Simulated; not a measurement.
Na2S:

```xyz
3
Lattice="0.0000 3.2735 3.2735 3.2735 0.0000 3.2735 3.2735 3.2735 0.0000" Properties=species:S:1:pos:R:3 pbc="T T T"
S     0.0000    0.0000    0.0000
Na    4.9102    4.9102    4.9102
Na    1.6367    1.6367    1.6367
```

Base run:

* Program: an electronic-structure code
* Functional: PBEsol
* Potentials or basis: all-electron LAPW, scalar-relativistic
* Cutoff: 143 eV (chosen from the basis error)
* Basis error allowed: 0.002 eV/atom
* k mesh: 7 × 7 × 7
* Occupations: fermi-dirac, width 0.05 eV
* Spin: no spin polarisation

Its results: band gap on the k mesh 2.36 eV, direct; pressure -0.6 GPa.

**Question.** The run is repeated on the same cell with these changes: functional from PBEsol to r2SCAN. What comes out?

**Answer.** Band gap on the k mesh 3.03 eV, direct; pressure -0.5 GPa.

r2SCAN gives the wider gap, since meta-GGAs in the generalised Kohn-Sham scheme recover part of the derivative discontinuity.

Wall-clock times with 3 atoms in the input: PBEsol band structure, 3.2 s; r2SCAN band structure, 4.3 s. They ran on 2 threads of Arm Neoverse V2. The times give a sense of scale, and aren't a controlled comparison. The hosts were shared with other jobs. The program was a development build.
